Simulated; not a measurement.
The system is Sn2Pt.

```
Pt Sn
1.0
     0.00000    3.21250    3.21250
     3.21250    0.00000    3.21250
     3.21250    3.21250    0.00000
Pt Sn
1 2
Direct
  0.00000 0.00000 0.00000
  0.75000 0.75000 0.75000
  0.25000 0.25000 0.25000
```

Base run:

* Program: an electronic-structure code
* Functional: r2SCAN
* Potentials or basis: built-in PAW
* Cutoff: 500 eV (not typed: the program's choice for these potentials)
* k mesh: 7 × 7 × 7
* Occupations: fermi-dirac, width 0.05 eV
* Spin: spin-orbit coupling, no magnetisation

Its results: band gap on the k mesh none (metal or under the smearing width); pressure 2.5 GPa.

Task: The run is repeated on the same cell with these changes: spin from spin-orbit coupling, no magnetisation to no spin polarisation; potential files from those of the base run to others of the same set. What comes out?

Result: Band gap on the k mesh none (metal or under the smearing width); pressure 3.2 GPa.

Caveats: the PAW data sets come from PBE, with cores solved anew for the run's functional, which leaves a small shift of forces and pressure; spin-orbit coupling is left out, which moves the levels of the heavy elements (some runs).

Wall times with 3 atoms in the input: r2SCAN band structure, 10 s; r2SCAN band structure with spin-orbit coupling, 65 s. They ran on 2 threads of Arm Neoverse V2. Each time covers all that its run computed. The hosts were shared, so the times are rough. The program was a development build.
